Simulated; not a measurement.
Crystal: CoCN.

```
Co N C
1.0
     1.40199    0.80944    3.60704
    -1.40199    0.80944    3.60704
     0.00000   -1.61888    3.60704
Co N C
1 1 1
Direct
  0.00250 0.00250 0.00250
  0.56183 0.56183 0.56183
  0.44488 0.44488 0.44488
```

The cell comes from a database or a generator and needn't be the stable form of this composition.

Base run:

* Program: an electronic-structure code
* Functional: PBEsol
* Potentials or basis: all-electron LAPW, scalar-relativistic
* Cutoff: 644 eV
* Density cutoff: 2577 eV
* Basis error allowed: 0.002 eV/atom
* k mesh: 11 × 11 × 11
* Occupations: fermi-dirac, width 0.05 eV
* Spin: collinear spin, ferromagnetic start
* Starting moments: [2.0, 0.0, 0.0] μB
* Hubbard terms: Co d U = 6 eV

Its results: band gap on the k mesh 0.16 eV, indirect (least direct gap 0.36 eV); pressure 19.3 GPa; net moment 1.99 μB per cell; site moments Co +1.58; N +0.09; C +0.04 μB; largest force 5.573 eV/Å.

Q: The run is repeated on the same cell with these changes: hubbard terms from Co d U = 6 eV to Co d U = 8 eV. What comes out?

A: Band gap on the k mesh 0.15 eV, indirect (least direct gap 0.23 eV); pressure 25.6 GPa; net moment 2.00 μB per cell; site moments Co +1.60; N +0.07; C +0.03 μB; largest force 6.870 eV/Å.

Caveats: the magnetic state may not be the lowest; U is the effective U less J, on atomic orbitals that reach past the spheres; an odd mesh through Γ misses points on the zone boundary, where band edges often lie; a cell with one magnetic atom can't hold antiferromagnetic order, which such compounds often take; forces of over 1 eV/Å show positions far from the minimum, so gaps and moduli don't describe the material at rest.

Not every run made on this cell is shown here.

Run times: of two timed runs behind this (inputs of 3 atoms), the shorter took 4.6 min of wall time and the longer 4.9 min, on 4 threads of Arm Neoverse V2. Launch command: `dft run input.yaml --threads 4 --pin off --max-ram 12288MiB --backend cpu --events-out ev --progress --plain --runs-dir out`. The hosts were shared with other jobs. The program was a development build.
